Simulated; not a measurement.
LaCN2F: frames of a relaxation, charge +1, started on one F with its shell distorted, atoms relaxed

All numbers are calculated (PBE+U (F 5.5 eV), collinear spin, no spin-orbit coupling; PAW set soft_2, 420 eV, k-mesh 2×2×2), not measured.

Positions in Å and forces in eV/Å; free energies count from the last frame, uniform background for the charge.

```
30
Lattice="-5.918 -4.442 0.000 5.918 -4.442 0.000 0.000 0.000 7.755" Properties=species:S:1:pos:R:3:forces:R:3 pbc="T T T" step=1 dE=2.438eV
C     0.000   -4.442    3.878    0.016  -11.622   -3.946
C    -3.855   -4.413    3.805   -0.955   -2.321   -0.121
C     3.861   -4.405    3.793    0.884   -1.944    0.476
C     0.000   -4.442    0.000    0.026  -10.999    3.809
C    -3.869   -4.412    0.104   -0.762   -1.699   -0.482
C     3.850   -4.398    0.073    1.223   -3.252   -0.215
F     0.005   -0.706    5.819    0.048   -0.204   -0.033
F     1.973   -5.164    5.817    0.035    0.002   -0.006
F    -1.973   -5.164    5.817   -0.071   -0.013    0.012
F     0.000   -8.162    1.939    0.005   -0.122    0.009
F     1.973   -3.720    1.939   -0.131    0.017   -0.017
F    -1.973   -3.720    1.939    0.148    0.110    0.002
La    0.000   -1.937    1.939   -0.053    0.209   -0.058
La    1.973   -6.379    1.939   -0.451    0.073   -0.129
La   -1.973   -6.379    1.939    0.708   -0.033    0.053
La    0.009   -6.832    5.824   -0.120   -0.845   -0.018
La    2.076   -2.585    5.817   -1.054    0.845   -0.013
La   -2.084   -2.588    5.812    1.148    0.862    0.097
N     0.000   -5.609    0.391    0.043   -1.626    0.500
N    -3.870   -5.619    0.497   -0.163    2.640   -1.055
N     3.929   -5.622    0.394   -0.501    2.231   -0.202
N    -0.002   -3.388    4.203   -0.005   13.502    4.616
N    -3.948   -3.258    4.261    0.350   -1.439   -0.558
N     3.945   -3.266    4.279   -0.318   -0.970   -0.588
N     0.000   -5.609    3.487    0.037   -1.684   -0.482
N    -3.875   -5.631    3.392   -0.036    3.454    1.465
N     3.884   -5.617    3.415   -0.029    2.591    0.749
N    -0.006   -3.387    7.419    0.001   12.823   -4.480
N    -3.959   -3.269    7.374    0.347   -1.208    0.626
N     3.941   -3.272    7.368   -0.370    0.621   -0.011
```

```
30
Lattice="-5.918 -4.442 0.000 5.918 -4.442 0.000 0.000 0.000 7.755" Properties=species:S:1:pos:R:3:forces:R:3 pbc="T T T" step=2 dE=0.222eV
C     0.004   -4.456    3.883   -0.004   -1.823   -0.769
C    -3.887   -4.444    3.861   -0.488   -0.521    0.110
C     3.888   -4.436    3.847    0.460   -0.529    0.455
C     0.005   -4.455   -0.006   -0.038   -1.852    0.728
C    -3.896   -4.441    0.035   -0.372   -0.325   -0.445
C     3.876   -4.435    0.032    0.729   -0.843   -0.546
F     0.014   -0.737    5.812   -0.036   -0.047    0.013
F     1.965   -5.154    5.815   -0.026   -0.081    0.011
F    -1.975   -5.151    5.819    0.053   -0.083    0.001
F     0.002   -8.184    1.940   -0.023    0.103   -0.012
F     1.953   -3.710    1.935    0.034   -0.051   -0.006
F    -1.951   -3.697    1.939   -0.011   -0.065   -0.015
La   -0.005   -1.903    1.931    0.041   -0.313    0.061
La    1.934   -6.372    1.929    0.436   -0.127    0.058
La   -1.925   -6.376    1.944   -0.441   -0.067    0.003
La   -0.005   -6.952    5.820    0.083    0.086   -0.043
La    1.939   -2.468    5.814    0.376   -0.086   -0.004
La   -1.932   -2.467    5.824   -0.452   -0.088   -0.089
N     0.002   -5.632    0.399   -0.010    0.620   -0.247
N    -3.923   -5.619    0.420    0.165    0.633    0.029
N     3.948   -5.625    0.385   -0.408    0.757    0.241
N     0.000   -3.307    4.257   -0.002    1.388    0.618
N    -3.927   -3.293    4.300    0.197   -0.230   -0.209
N     3.925   -3.299    4.320   -0.164   -0.088   -0.391
N     0.007   -5.633    3.477   -0.029    0.607    0.265
N    -3.928   -5.623    3.463    0.240    0.887    0.132
N     3.929   -5.615    3.461   -0.209    0.718   -0.051
N     0.003   -3.309    7.367    0.016    1.398   -0.580
N    -3.934   -3.297    7.330    0.167   -0.197    0.329
N     3.925   -3.303    7.317   -0.283    0.222    0.351
```

```
30
Lattice="-5.918 -4.442 0.000 5.918 -4.442 0.000 0.000 0.000 7.755" Properties=species:S:1:pos:R:3:forces:R:3 pbc="T T T" step=7 dE=0.000eV
C     0.001   -4.447    3.877    0.000    0.006   -0.001
C    -3.943   -4.447    3.877   -0.004    0.004    0.002
C     3.946   -4.447    3.877    0.003    0.003    0.003
C     0.001   -4.447   -0.001    0.000    0.005    0.000
C    -3.944   -4.447   -0.001   -0.002    0.003   -0.002
C     3.946   -4.446   -0.001    0.005    0.002   -0.005
F     0.001   -0.748    5.816    0.000    0.013   -0.002
F     1.974   -5.190    5.816    0.000    0.012   -0.002
F    -1.971   -5.190    5.815    0.001    0.013    0.002
F     0.001   -8.145    1.938    0.000   -0.015    0.000
F     1.974   -3.702    1.938    0.000   -0.016    0.000
F    -1.971   -3.702    1.938   -0.001   -0.016    0.000
La    0.001   -1.963    1.938    0.000    0.002    0.000
La    1.974   -6.405    1.938   -0.001    0.001    0.000
La   -1.972   -6.405    1.938    0.001    0.001   -0.001
La    0.001   -6.930    5.816    0.000   -0.005    0.000
La    1.974   -2.488    5.816    0.001   -0.004    0.001
La   -1.971   -2.488    5.816   -0.001   -0.004    0.001
N     0.001   -5.604    0.418    0.000   -0.005   -0.007
N    -3.944   -5.604    0.418    0.000   -0.004   -0.006
N     3.946   -5.603    0.418   -0.001   -0.005   -0.003
N     0.001   -3.290    4.295    0.000    0.003   -0.005
N    -3.944   -3.290    4.296    0.000    0.004   -0.007
N     3.946   -3.290    4.296    0.000    0.004   -0.007
N     0.001   -5.604    3.458    0.001   -0.005    0.008
N    -3.944   -5.604    3.458    0.000   -0.004    0.006
N     3.946   -5.604    3.458    0.000   -0.004    0.006
N     0.001   -3.290    7.336    0.000    0.002    0.005
N    -3.944   -3.290    7.336    0.000    0.005    0.006
N     3.946   -3.289    7.335   -0.001    0.005    0.007
```

Caveats: a carrier lies in a band of the host or at its edge, so the energy may hold band filling; bands were filled unevenly over the k points at some point of the run.

Cost: 5 timed runs behind this took 3.1 to 83 s of wall time each (median 19 s), on 8 threads of Intel Xeon 6975P-C (Granite Rapids). For example: PBE+U single point (30 atoms), 3.1 s; PBE+U cell relaxation (10 atoms), 19 s; PBE+U relaxation (30 atoms), 66 s; PBE phonon run, 83 s. Launch command: `dft run input.yaml --threads 8 --pin off --max-ram 14336MiB --backend cpu --events-out ev --progress --plain --runs-dir out`. Each time covers all that its run computed. The machines were shared, so the times are rough. The program was a development build.
